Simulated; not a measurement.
Space group P4/nmm:1 (No. 129). a = 3.674 Å, b = 3.674 Å, c = 8.146 Å, α = 90.00°, β = 90.00°, γ = 90.00°
```csv
atom,site,symmetry,x,y,z
Ti,2c,4mm,0.5000,0.0000,0.2476
Ge,2a,-4m2,0.0000,0.0000,0.0000
Sb,2c,4mm,0.5000,0.0000,0.6162
```

Equation of state of this TiGeSb structure (not necessarily the ground state), with shape and atoms relaxed at each volume where symmetry leaves them free. It has no gap at any of these volumes. The calculation used an electronic-structure code, DFT PBEsol, scalar-relativistic, plane waves, PAW.

Plane waves to 420 eV, a k mesh through Γ of 10×10×6 on the computed 6-atom cell and Gaussian smearing (0.10 eV); no spin polarisation.

| V (Å³/atom) | E − E(largest V) (meV/atom) | P (GPa) |
| --- | --- | --- |
| 17.229 | 4.89 | 7.89 |
| 17.779 | -14.60 | 3.62 |
| 18.329 | -20.59 | 0.00 |
| 18.879 | -15.14 | -3.06 |
| 19.429 | 0.00 | -5.65 |

Fit a third-order Birch–Murnaghan equation to E(V).

V0 = 18.33 Å³/atom, B0 = 111 GPa, B0' = 4.5.

Spin-orbit coupling is left out, which matters for the bands of heavy elements.

Wall time of the runs with 6 atoms in the input, where recorded: PBEsol fixed-volume relaxation (4 runs), 1.9 to 2.1 min each; PBEsol cell relaxation, 3.3 min. They ran on one thread of Arm Neoverse V2. Each time covers all that its run computed. The hosts were shared with other jobs. The program was a development build.
